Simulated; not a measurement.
# How FeSe2 converges under other mixers and occupations, part 2 of 2

Which SCF settings change the result for FeSe2, and which only the effort? The default run comes first. System: FeSe2, its deposited structure (space group Pnnm); the cell holds 6 atoms. Source: COD entry 9012551.

DFT PBE, PAW, plane waves, scalar-relativistic. The steps go on from the part before.

## (6) 1 band beyond the filled ones

Input file input.yaml:

```yaml
crystal:
  lattice:
    - [4.8002, 0.0, 0.0]
    - [0.0, 5.7823, 0.0]
    - [0.0, 0.0, 3.5834]
  atoms:
    - { symbol: Fe, position: [0.0, 0.0, 0.0] }
    - { symbol: Fe, position: [0.5, 0.5, 0.5] }
    - { symbol: Se, position: [0.2127, 0.3701, 0.0] }
    - { symbol: Se, position: [0.7873, 0.6299, 0.0] }
    - { symbol: Se, position: [0.7127, 0.1299, 0.5] }
    - { symbol: Se, position: [0.2873, 0.8701, 0.5] }
hamiltonian:
  xc: pbe
  pseudopotentials: { kind: paw }
basis:
  ecutwfc: 420
kpoints:
  mp_grid: { grid: [5, 4, 6] }
scf:
  occupations: { method: gaussian, width: 0.03 }
  lower_state_search: "off"
  n_extra_bands: 1
  max_iter: 100
output:
  forces: true
  stress: true
```

On the command line:

```console
dft run input.yaml --threads 2 --pin off --max-ram 5120MiB --backend cpu --events-out ev --progress --plain --runs-dir out
```

The log of the run:

```text
scf.n_extra_bands = 1 over 48 filled bands (N_el = 96.0): the run solves 49 bands
[... 11 lines as in an earlier run ...]
Bands: 49, of which v1, the nominal top of the filled ones, is band 48 counted from 1 (47 counted from 0)
[... 11 lines as in an earlier run ...]
SCF iter   1: F=—  HF=-30839.410579 eV  |F-HF|=—  |Δ(HF+E_count)|=         —  Δρ=5.82e-3  dr2=8.75e-3  ethr=1.77e-3  ⟨swp⟩=5.9  Hψ=6385  notcnv=0
preconditioner: auto → Resta (q_TF=auto, 2.712 Å⁻¹)  ε∞=16.7  [insulator: Δε(μ)=0.347 eV  Ē_g=5.951 eV  σ=0.030 eV  W_gap=1.00  n_scr=34 (ndim 8)  ℏωp=23.5 eV  f_vac=0.010  D(μ)=0.00/eV (n_scr^D=0)  ε∞_Penn≈16.7]
SCF iter   2: F=—  HF=-30839.409697 eV  |F-HF|=—  |Δ(HF+E_count)|=   8.82e-4  Δρ=3.30e-3  dr2=6.19e-3  ethr=9.11e-6  ⟨swp⟩=2.0  Hψ=3778  notcnv=0
SCF iter   3: F=—  HF=-30839.410810 eV  |F-HF|=—  |Δ(HF+E_count)|=   1.11e-3  Δρ=4.43e-3  dr2=1.70e-2  ethr=6.45e-6  ⟨swp⟩=2.2  Hψ=3463  notcnv=0  recentre
SCF iter   4: F=—  HF=-30839.409278 eV  |F-HF|=—  |Δ(HF+E_count)|=   1.53e-3  Δρ=6.21e-4  dr2=1.67e-4  ethr=6.45e-6  ⟨swp⟩=2.1  Hψ=2311  notcnv=0
SCF iter   5: F=—  HF=-30839.409303 eV  |F-HF|=—  |Δ(HF+E_count)|=   2.44e-5  Δρ=1.13e-4  dr2=1.00e-5  ethr=1.74e-7  ⟨swp⟩=2.0  Hψ=2476  notcnv=0
SCF iter   6: F=—  HF=-30839.409210 eV  |F-HF|=—  |Δ(HF+E_count)|=   9.31e-5  Δρ=5.31e-5  dr2=2.76e-6  ethr=1.04e-8  ⟨swp⟩=2.0  Hψ=3028  notcnv=0
SCF iter   7: F=—  HF=-30839.409210 eV  |F-HF|=—  |Δ(HF+E_count)|=   5.96e-8  Δρ=2.58e-5  dr2=6.37e-7  ethr=2.87e-9  ⟨swp⟩=2.0  Hψ=2994  notcnv=0
SCF iter   8: F=-30839.409210 eV  HF=-30839.409210 eV  |F-HF|=1.24e-9  |Δ(HF+E_count)|=  3.27e-10  Δρ=6.69e-6  dr2=4.86e-8  ethr=1.04e-10  ⟨swp⟩=3.9  Hψ=8009  notcnv=0
SCF 1 converged in 8 iterations: F = -30839.409210 eV  dr2 = 4.86e-8
SCF converged after 8 iterations
Free energy (F): -30839.409210 eV
Harris-Foulkes:  -30839.409210 eV  (|F-HF|=1.24e-9)
Internal energy: -30839.409210 eV  (E = F + TS)
E sigma→0 (E₀):  -30839.409210 eV
Fermi energy:    13.809743 eV
[... 28 lines left out: energy terms, forces, stress ...]
```

Wall time 7.4 s (2 threads of AMD EPYC 7R13 (Zen 3), shared host); peak memory 0.51 GiB.

8 iterations against 7; the same free energy.

## (7) K-point mesh 3x2x3

input.yaml, as its differences from that of step 6:

```diff
@@ -18,3 +18,3 @@
 kpoints:
-  mp_grid: { grid: [5, 4, 6] }
+  mp_grid: { grid: [3, 2, 3] }
 scf:
@@ -22,3 +22,2 @@
   lower_state_search: "off"
-  n_extra_bands: 1
   max_iter: 100
```

On the command line:

```console
dft run input.yaml --threads 2 --pin off --max-ram 5120MiB --backend cpu --events-out ev --progress --plain --runs-dir out
```

The log of the run:

```text
[... 14 lines as in an earlier run ...]
k-points: 8 of 18
[... 8 lines as in an earlier run ...]
SCF iter   1: F=—  HF=-30839.381863 eV  |F-HF|=—  |Δ(HF+E_count)|=         —  Δρ=7.65e-3  dr2=2.48e-2  ethr=1.77e-3  ⟨swp⟩=6.1  Hψ=1476  notcnv=0
preconditioner: auto → Resta (q_TF=auto, 2.712 Å⁻¹)  ε∞=12.8  [insulator: Δε(μ)=0.564 eV  Ē_g=6.864 eV  σ=0.030 eV  W_gap=1.00  n_scr=34 (ndim 8)  ℏωp=23.5 eV  f_vac=0.010  D(μ)=0.00/eV (n_scr^D=0)  ε∞_Penn≈12.8]
SCF iter   2: F=—  HF=-30839.381785 eV  |F-HF|=—  |Δ(HF+E_count)|=   7.85e-5  Δρ=7.26e-3  dr2=4.33e-2  ethr=2.58e-5  ⟨swp⟩=2.5  Hψ=719  notcnv=0  defer=14
SCF iter   3: F=—  HF=-30839.379112 eV  |F-HF|=—  |Δ(HF+E_count)|=   2.67e-3  Δρ=4.58e-3  dr2=1.69e-2  ethr=2.58e-5  ⟨swp⟩=3.0  Hψ=585  notcnv=0  defer=14
SCF iter   4: F=—  HF=-30839.377836 eV  |F-HF|=—  |Δ(HF+E_count)|=   1.28e-3  Δρ=2.04e-3  dr2=3.19e-3  ethr=1.76e-5  ⟨swp⟩=2.0  Hψ=504  notcnv=0  defer=14
SCF iter   5: F=—  HF=-30839.377563 eV  |F-HF|=—  |Δ(HF+E_count)|=   2.74e-4  Δρ=4.11e-4  dr2=1.35e-4  ethr=3.32e-6  ⟨swp⟩=2.0  Hψ=480  notcnv=0  defer=14
SCF iter   6: F=—  HF=-30839.377549 eV  |F-HF|=—  |Δ(HF+E_count)|=   1.39e-5  Δρ=7.60e-5  dr2=5.31e-6  ethr=1.41e-7  ⟨swp⟩=2.0  Hψ=506  notcnv=0  defer=14
SCF iter   7: F=—  HF=-30839.377455 eV  |F-HF|=—  |Δ(HF+E_count)|=   9.33e-5  Δρ=1.16e-5  dr2=1.20e-7  ethr=5.53e-9  ⟨swp⟩=2.0  Hψ=534  notcnv=0  defer=14
SCF iter   8: F=-30839.377455 eV  HF=-30839.377455 eV  |F-HF|=5.46e-9  |Δ(HF+E_count)|=   3.82e-8  Δρ=5.03e-6  dr2=1.70e-8  ethr=1.04e-10  ⟨swp⟩=5.0  Hψ=1650  notcnv=0
SCF 1 converged in 8 iterations: F = -30839.377455 eV  dr2 = 1.70e-8
SCF converged after 8 iterations
Free energy (F): -30839.377455 eV
Harris-Foulkes:  -30839.377455 eV  (|F-HF|=5.46e-9)
Internal energy: -30839.377455 eV  (E = F + TS)
E sigma→0 (E₀):  -30839.377455 eV
Fermi energy:    13.892590 eV
--- Per-component energies (eV) ---
  E_band       = -1811.670394
  E_kinetic    = 1186.343123
  E_local      = -13361.853807  (includes V_loc(G=0)·N_el)
  E_nonlocal   = -1945.127806
  E_hartree    = 6368.053709
  E_xc         = -655.920470
  E_vxc        = -701.362873  (∫ρ·V_xc dr)
  E_paw        = -10379.764989  (= ΣΔE_a)
  E_vpaw       = 274.228615  (= ΣTr[D̂ρ^β])
  E_aug_tail   = -0.000545  (compensation charges beyond the density's cutoff)
  E_ewald      = -12051.106671
  E_smearing   = -0.000000  (= −TS)
  E_closure    = 0.000000  (closes the sum)
  Σ components = -30839.377455   (vs F -30839.377455, Δ=0.00e0)
--- Forces (eV/Å), atoms counted from 1 ---
  atom   1  Fe     0.00000000     0.00000000     0.00000000
  atom   2  Fe     0.00000000     0.00000000     0.00000000
  atom   3  Se     0.29296396    -0.07713972     0.00000000
  atom   4  Se    -0.29296396     0.07713972     0.00000000
  atom   5  Se     0.29296396     0.07713972     0.00000000
  atom   6  Se    -0.29296396    -0.07713972     0.00000000
  max |Σ_I F_I| component: 1.11e-16 eV/Å
--- Stress (GPa, compression-positive) ---
        0.317136       0.000000       0.000000
        0.000000       0.064593       0.000000
        0.000000       0.000000       1.023104
  P = ⅓ Tr σ = 0.4683 GPa (4.683 kbar)
```

Wall time 2.2 s (2 threads of AMD EPYC 7R13 (Zen 3), shared host); peak memory 0.45 GiB.

Compared with step 2: free energy shifted by +5.3 meV/atom, forces change by up to 0.080 eV/Å, pressure 0.5 GPa against 0.4; 8 iterations in place of 7.

Such a setting isn't fit for results; the run shows only what it costs.

## (8) Fixed occupations

input.yaml, as its differences from that of step 7:

```diff
@@ -18,5 +18,5 @@
 kpoints:
-  mp_grid: { grid: [3, 2, 3] }
+  mp_grid: { grid: [5, 4, 6] }
 scf:
-  occupations: { method: gaussian, width: 0.03 }
+  occupations: { method: fixed }
   lower_state_search: "off"
```

On the command line:

```console
dft run input.yaml --threads 2 --pin off --max-ram 5120MiB --backend cpu --events-out ev --progress --plain --runs-dir out
```

The log of the run:

```text
[... 23 lines as in an earlier run ...]
SCF iter   1: F=—  HF=-30839.410585 eV  |F-HF|=—  |Δ(HF+E_count)|=         —  Δρ=5.82e-3  dr2=8.76e-3  ethr=1.77e-3  ⟨swp⟩=4.6  Hψ=6104  notcnv=0  defer=269
preconditioner: auto → Resta (q_TF=auto, 2.712 Å⁻¹)  ε∞=8.1  [insulator: Δε(μ)=0.347 eV  Ē_g=8.845 eV  n_scr=34 (ndim 8)  ℏωp=23.5 eV  f_vac=0.010  ε∞_Penn≈8.1]
SCF iter   2: F=—  HF=-30839.409732 eV  |F-HF|=—  |Δ(HF+E_count)|=   8.53e-4  Δρ=3.38e-3  dr2=6.83e-3  ethr=9.13e-6  ⟨swp⟩=2.2  Hψ=3924  notcnv=0  defer=288
SCF iter   3: F=—  HF=-30839.411882 eV  |F-HF|=—  |Δ(HF+E_count)|=   2.15e-3  Δρ=5.64e-3  dr2=2.87e-2  ethr=7.11e-6  ⟨swp⟩=3.0  Hψ=3741  notcnv=0  defer=216  recentre
automatic band count: iteration 3 solves 56 bands in place of 58: the levels show a gap, and the empty bands left out lie too high to hold charge; the band table lists the bands solved (type scf.n_extra_bands for more)
SCF iter   4: F=—  HF=-30839.409273 eV  |F-HF|=—  |Δ(HF+E_count)|=   2.61e-3  Δρ=6.84e-4  dr2=1.96e-4  ethr=7.11e-6  ⟨swp⟩=3.0  Hψ=2486  notcnv=0  defer=215
SCF iter   5: F=—  HF=-30839.409301 eV  |F-HF|=—  |Δ(HF+E_count)|=   2.76e-5  Δρ=1.39e-4  dr2=1.61e-5  ethr=2.04e-7  ⟨swp⟩=2.0  Hψ=2555  notcnv=0  defer=215
SCF iter   6: F=—  HF=-30839.409209 eV  |F-HF|=—  |Δ(HF+E_count)|=   9.16e-5  Δρ=4.83e-5  dr2=1.80e-6  ethr=1.68e-8  ⟨swp⟩=2.9  Hψ=3317  notcnv=0  defer=70
SCF iter   7: F=—  HF=-30839.409210 eV  |F-HF|=—  |Δ(HF+E_count)|=   7.14e-7  Δρ=3.05e-5  dr2=8.52e-7  ethr=1.88e-9  ⟨swp⟩=2.9  Hψ=3606  notcnv=0  defer=70
SCF iter   8: F=-30839.409210 eV  HF=-30839.409210 eV  |F-HF|=7.92e-9  |Δ(HF+E_count)|=   2.00e-8  Δρ=4.36e-6  dr2=1.98e-8  ethr=1.04e-10  ⟨swp⟩=3.9  Hψ=8427  notcnv=0
SCF 1 converged in 8 iterations: F = -30839.409210 eV  dr2 = 1.98e-8
SCF converged after 8 iterations
Free energy (F): -30839.409210 eV
Harris-Foulkes:  -30839.409210 eV  (|F-HF|=7.92e-9)
Internal energy: -30839.409210 eV  (E = F + TS)
E sigma→0 (E₀):  -30839.409210 eV
Fermi energy:    13.643291 eV
--- Per-component energies (eV) ---
  E_band       = -1811.513784
  E_kinetic    = 1186.319241
  E_local      = -13362.241389  (includes V_loc(G=0)·N_el)
  E_nonlocal   = -1944.915286
  E_hartree    = 6368.368977
  E_xc         = -655.887412
  E_vxc        = -701.316612  (∫ρ·V_xc dr)
  E_paw        = -10379.946127  (= ΣΔE_a)
  E_vpaw       = 273.906537  (= ΣTr[D̂ρ^β])
  E_aug_tail   = -0.000544  (compensation charges beyond the density's cutoff)
  E_ewald      = -12051.106671
  E_smearing   = -0.000000  (= −TS)
  E_closure    = -0.000000  (closes the sum)
  Σ components = -30839.409210   (vs F -30839.409210, Δ=0.00e0)
--- Forces (eV/Å), atoms counted from 1 ---
  atom   1  Fe     0.00000000    -0.00000000     0.00000000
  atom   2  Fe     0.00000000     0.00000000     0.00000000
  atom   3  Se     0.28321184    -0.15638525     0.00000000
  atom   4  Se    -0.28321184     0.15638525     0.00000000
  atom   5  Se     0.28321184     0.15638525     0.00000000
  atom   6  Se    -0.28321184    -0.15638525     0.00000000
  max |Σ_I F_I| component: 5.55e-17 eV/Å
--- Stress (GPa, compression-positive) ---
        0.632488       0.000000       0.000000
        0.000000       0.144658       0.000000
        0.000000       0.000000       0.402137
  P = ⅓ Tr σ = 0.3931 GPa (3.931 kbar)
```

It took 6.8 s on 2 threads of AMD EPYC 7R13 (Zen 3), shared host; peak memory 0.53 GiB.

It takes 8 iterations (default 7). Against the default run: free energy unchanged, zero-width estimate unchanged.

## (9) Fermi–Dirac width 0.001 eV, no switch to direct minimisation

input.yaml, as its differences from that of step 8:

```diff
@@ -20,5 +20,7 @@
 scf:
-  occupations: { method: fixed }
+  occupations: { method: fermi_dirac, width: 0.001 }
   lower_state_search: "off"
+  algorithm: density_mixing
   max_iter: 100
+  mixing: {}
 output:
```

On the command line:

```console
dft run input.yaml --threads 2 --pin off --max-ram 5120MiB --backend cpu --events-out ev --progress --plain --runs-dir out
```

The log of the run:

```text
[... 23 lines as in an earlier run ...]
SCF iter   1: F=—  HF=-30839.410512 eV  |F-HF|=—  |Δ(HF+E_count)|=         —  Δρ=5.82e-3  dr2=8.76e-3  ethr=1.77e-3  ⟨swp⟩=6.4  Hψ=6706  notcnv=0
preconditioner: auto → Resta (q_TF=auto, 2.712 Å⁻¹)  ε∞=12.8  [insulator: Δε(μ)=0.347 eV  Ē_g=6.854 eV  σ=0.001 eV  W_gap=1.00  n_scr=34 (ndim 8)  ℏωp=23.5 eV  f_vac=0.010  D(μ)=0.00/eV (n_scr^D=0)  ε∞_Penn≈12.8]
SCF iter   2: F=—  HF=-30839.409698 eV  |F-HF|=—  |Δ(HF+E_count)|=   8.14e-4  Δρ=3.31e-3  dr2=6.29e-3  ethr=9.13e-6  ⟨swp⟩=2.6  Hψ=3936  notcnv=0  defer=63
SCF iter   3: F=—  HF=-30839.410888 eV  |F-HF|=—  |Δ(HF+E_count)|=   1.19e-3  Δρ=4.54e-3  dr2=1.79e-2  ethr=6.55e-6  ⟨swp⟩=3.1  Hψ=3845  notcnv=0  defer=63  recentre
SCF iter   4: F=—  HF=-30839.409280 eV  |F-HF|=—  |Δ(HF+E_count)|=   1.61e-3  Δρ=6.19e-4  dr2=1.52e-4  ethr=6.55e-6  ⟨swp⟩=3.1  Hψ=2614  notcnv=0  defer=63
SCF iter   5: F=—  HF=-30839.409307 eV  |F-HF|=—  |Δ(HF+E_count)|=   2.69e-5  Δρ=9.29e-5  dr2=5.72e-6  ethr=1.59e-7  ⟨swp⟩=2.1  Hψ=2762  notcnv=0  defer=63
SCF iter   6: F=—  HF=-30839.409210 eV  |F-HF|=—  |Δ(HF+E_count)|=   9.74e-5  Δρ=3.60e-5  dr2=1.06e-6  ethr=5.96e-9  ⟨swp⟩=2.0  Hψ=3479  notcnv=0  defer=63
SCF iter   7: F=—  HF=-30839.409210 eV  |F-HF|=—  |Δ(HF+E_count)|=   3.08e-7  Δρ=1.08e-5  dr2=1.20e-7  ethr=1.11e-9  ⟨swp⟩=2.0  Hψ=3151  notcnv=0  defer=63
SCF iter   8: F=-30839.409210 eV  HF=-30839.409210 eV  |F-HF|=8.69e-9  |Δ(HF+E_count)|=   3.64e-8  Δρ=5.08e-6  dr2=2.78e-8  ethr=1.04e-10  ⟨swp⟩=4.8  Hψ=7409  notcnv=0
SCF 1 converged in 8 iterations: F = -30839.409210 eV  dr2 = 2.78e-8
SCF converged after 8 iterations
Free energy (F): -30839.409210 eV
Harris-Foulkes:  -30839.409210 eV  (|F-HF|=8.69e-9)
Internal energy: -30839.409210 eV  (E = F + TS)
E sigma→0 (E₀):  -30839.409210 eV
Fermi energy:    13.808824 eV
--- Per-component energies (eV) ---
  E_band       = -1811.513774
  E_kinetic    = 1186.319219
  E_local      = -13362.242717  (includes V_loc(G=0)·N_el)
  E_nonlocal   = -1944.915077
  E_hartree    = 6368.370071
  E_xc         = -655.887346
  E_vxc        = -701.316527  (∫ρ·V_xc dr)
  E_paw        = -10379.946145  (= ΣΔE_a)
  E_vpaw       = 273.906017  (= ΣTr[D̂ρ^β])
  E_aug_tail   = -0.000544  (compensation charges beyond the density's cutoff)
  E_ewald      = -12051.106671
  E_smearing   = -0.000000  (= −TS)
  E_closure    = 0.000000  (closes the sum)
  Σ components = -30839.409210   (vs F -30839.409210, Δ=0.00e0)
--- Forces (eV/Å), atoms counted from 1 ---
  atom   1  Fe     0.00000000     0.00000000     0.00000000
  atom   2  Fe     0.00000000     0.00000000     0.00000000
  atom   3  Se     0.28321159    -0.15638489     0.00000000
  atom   4  Se    -0.28321159     0.15638489     0.00000000
  atom   5  Se     0.28321159     0.15638489     0.00000000
  atom   6  Se    -0.28321159    -0.15638489     0.00000000
  max |Σ_I F_I| component: 5.55e-17 eV/Å
--- Stress (GPa, compression-positive) ---
        0.632479       0.000000       0.000000
        0.000000       0.144659       0.000000
        0.000000       0.000000       0.402154
  P = ⅓ Tr σ = 0.3931 GPa (3.931 kbar)
```

Run time: 6.6 s. Hardware: 2 threads of AMD EPYC 7R13 (Zen 3), shared host; peak memory 0.53 GiB.

Compared with step 2: free energy unchanged, zero-width estimate unchanged; 8 iterations in place of 7.

## (10) Fermi–Dirac width 0.003 eV, no switch to direct minimisation

input.yaml, as its differences from that of step 9:

```diff
@@ -20,3 +20,3 @@
 scf:
-  occupations: { method: fermi_dirac, width: 0.001 }
+  occupations: { method: fermi_dirac, width: 0.003 }
   lower_state_search: "off"
```

On the command line:

```console
dft run input.yaml --threads 2 --pin off --max-ram 5120MiB --backend cpu --events-out ev --progress --plain --runs-dir out
```

The log of the run:

```text
[... 23 lines as in an earlier run ...]
SCF iter   1: F=—  HF=-30839.410511 eV  |F-HF|=—  |Δ(HF+E_count)|=         —  Δρ=5.82e-3  dr2=8.76e-3  ethr=1.77e-3  ⟨swp⟩=6.4  Hψ=6709  notcnv=0
preconditioner: auto → Resta (q_TF=auto, 2.712 Å⁻¹)  ε∞=12.8  [insulator: Δε(μ)=0.347 eV  Ē_g=6.854 eV  σ=0.003 eV  W_gap=1.00  n_scr=34 (ndim 8)  ℏωp=23.5 eV  f_vac=0.010  D(μ)=0.00/eV (n_scr^D=0)  ε∞_Penn≈12.8]
SCF iter   2: F=—  HF=-30839.409698 eV  |F-HF|=—  |Δ(HF+E_count)|=   8.12e-4  Δρ=3.31e-3  dr2=6.29e-3  ethr=9.13e-6  ⟨swp⟩=2.6  Hψ=3938  notcnv=0  defer=63
SCF iter   3: F=—  HF=-30839.410889 eV  |F-HF|=—  |Δ(HF+E_count)|=   1.19e-3  Δρ=4.54e-3  dr2=1.79e-2  ethr=6.55e-6  ⟨swp⟩=3.1  Hψ=3845  notcnv=0  defer=63  recentre
SCF iter   4: F=—  HF=-30839.409286 eV  |F-HF|=—  |Δ(HF+E_count)|=   1.60e-3  Δρ=6.19e-4  dr2=1.52e-4  ethr=6.55e-6  ⟨swp⟩=3.1  Hψ=2614  notcnv=0  defer=63
SCF iter   5: F=—  HF=-30839.409310 eV  |F-HF|=—  |Δ(HF+E_count)|=   2.48e-5  Δρ=9.29e-5  dr2=5.72e-6  ethr=1.59e-7  ⟨swp⟩=2.0  Hψ=2754  notcnv=0  defer=63
SCF iter   6: F=—  HF=-30839.409210 eV  |F-HF|=—  |Δ(HF+E_count)|=   1.01e-4  Δρ=3.59e-5  dr2=1.06e-6  ethr=5.96e-9  ⟨swp⟩=2.0  Hψ=3203  notcnv=0  defer=63
SCF iter   7: F=—  HF=-30839.409210 eV  |F-HF|=—  |Δ(HF+E_count)|=   3.11e-7  Δρ=1.09e-5  dr2=1.20e-7  ethr=1.10e-9  ⟨swp⟩=2.0  Hψ=3151  notcnv=0  defer=63
SCF iter   8: F=-30839.409210 eV  HF=-30839.409210 eV  |F-HF|=8.75e-9  |Δ(HF+E_count)|=   3.65e-8  Δρ=5.05e-6  dr2=2.74e-8  ethr=1.04e-10  ⟨swp⟩=4.8  Hψ=7430  notcnv=0
SCF 1 converged in 8 iterations: F = -30839.409210 eV  dr2 = 2.74e-8
SCF converged after 8 iterations
Free energy (F): -30839.409210 eV
Harris-Foulkes:  -30839.409210 eV  (|F-HF|=8.75e-9)
Internal energy: -30839.409210 eV  (E = F + TS)
E sigma→0 (E₀):  -30839.409210 eV
Fermi energy:    13.808824 eV
--- Per-component energies (eV) ---
  E_band       = -1811.513790
  E_kinetic    = 1186.319220
  E_local      = -13362.242594  (includes V_loc(G=0)·N_el)
  E_nonlocal   = -1944.915127
  E_hartree    = 6368.369970
  E_xc         = -655.887354
  E_vxc        = -701.316536  (∫ρ·V_xc dr)
  E_paw        = -10379.946112  (= ΣΔE_a)
  E_vpaw       = 273.906021  (= ΣTr[D̂ρ^β])
  E_aug_tail   = -0.000544  (compensation charges beyond the density's cutoff)
  E_ewald      = -12051.106671
  E_smearing   = -0.000000  (= −TS)
  E_closure    = 0.000000  (closes the sum)
  Σ components = -30839.409210   (vs F -30839.409210, Δ=0.00e0)
--- Forces (eV/Å), atoms counted from 1 ---
  atom   1  Fe    -0.00000000     0.00000000     0.00000000
  atom   2  Fe     0.00000000     0.00000000     0.00000000
  atom   3  Se     0.28321191    -0.15638516     0.00000000
  atom   4  Se    -0.28321191     0.15638516     0.00000000
  atom   5  Se     0.28321191     0.15638516     0.00000000
  atom   6  Se    -0.28321191    -0.15638516     0.00000000
  max |Σ_I F_I| component: 5.55e-17 eV/Å
--- Stress (GPa, compression-positive) ---
        0.632481       0.000000       0.000000
        0.000000       0.144657       0.000000
        0.000000       0.000000       0.402150
  P = ⅓ Tr σ = 0.3931 GPa (3.931 kbar)
```

It took 5.6 s on 2 threads of AMD EPYC 7R13 (Zen 3), shared host; peak memory 0.52 GiB.

It takes 8 iterations (default 7). Against the default run: free energy unchanged, zero-width estimate unchanged.

## (11) Comparison

```tsv
step	settings	iterations	time	against the default run
2	default SCF settings	7	7.5 s	reference
3	Broyden, β 0.3, preconditioner Resta	8	5.4 s	the same free energy
4	Broyden, β 0.7, history 2, no preconditioner	8	7 s	the same free energy
5	MSR1 mixing, preconditioner Kerker	8	7.4 s	the same free energy
6	1 band beyond the filled ones	8	7.4 s	the same free energy
7	k-point mesh 3x2x3	8	2.2 s	free energy shifted by +5.3 meV/atom, forces change by up to 0.080 eV/Å, pressure 0.5 GPa against 0.4
8	fixed occupations	8	6.8 s	free energy unchanged, zero-width estimate unchanged
9	Fermi–Dirac width 0.001 eV, no switch to direct minimisation	8	6.6 s	free energy unchanged, zero-width estimate unchanged
10	Fermi–Dirac width 0.003 eV, no switch to direct minimisation	8	5.6 s	free energy unchanged, zero-width estimate unchanged
```

Decimal logarithm of the largest residual (eV) by iteration, counted through all cycles of a run (8 of the 9 runs):

| iteration | step 2 | step 3 | step 4 | step 5 | step 6 | step 7 | step 8 | step 9 |
| --- | --- | --- | --- | --- | --- | --- | --- | --- |
| 1 | -2.1 | -2.1 | -2.1 | -2.1 | -2.1 | -1.6 | -2.1 | -2.1 |
| 2 | -2.2 | -2.4 | -1.3 | -2.3 | -2.2 | -1.4 | -2.2 | -2.2 |
| 3 | -1.5 | -2.7 | -1.6 | -1.9 | -1.8 | -1.8 | -1.5 | -1.7 |
| 4 | -3.8 | -3.6 | -4.4 | -3.6 | -3.8 | -2.5 | -3.7 | -3.8 |
| 5 | -5.3 | -4.6 | -5.3 | -4.7 | -5.0 | -3.9 | -4.8 | -5.2 |
| 6 | -6.0 | -5.4 | -5.9 | -5.3 | -5.6 | -5.3 | -5.7 | -6.0 |
| 7 | -7.1 | -6.4 | -5.3 | -5.7 | -6.2 | -6.9 | -6.1 | -6.9 |
| 8 | - | -7.0 | -7.4 | -7.0 | -7.3 | -7.8 | -7.7 | -7.6 |

## (12) Outcome

The summary covers parts 1 to 2.

| quantity | value |
| --- | --- |
| default run | 7 iterations, with a gap of 0.33 eV on the k-mesh |
| fewest iterations to that state among the runs shown | 7 (default SCF settings) |
| most iterations to it | 8 (1 band beyond the filled ones) |
| runs that end in another state, among changes of path alone | 0 |
| largest shift of the free energy by occupations, cutoff, mesh or field | +5.3 meV/atom (k-point mesh 3x2x3) |

What this shows: 5 runs solve the same problem and reach the default's state, in 7 to 8 iterations: there the settings change the path, not the answer. Occupations, cutoff, mesh and fields change the problem that is solved, not just the path; the largest shift here is that of “k-point mesh 3x2x3”. Other settings tried on this cell gave no result: negative β (input refused); linear mixing, β 0.3, no preconditioner (not converged after 100 iterations, cycles). Counts include iterations that the program adds to test a close, so a difference of one or two ranks nothing. The starting density is a sum of atomic densities corrected by a trained network, so it is already close to self-consistency.

These are semilocal Kohn-Sham gaps, which aren't the measured quantity. Such gaps usually fall short of the measured ones.
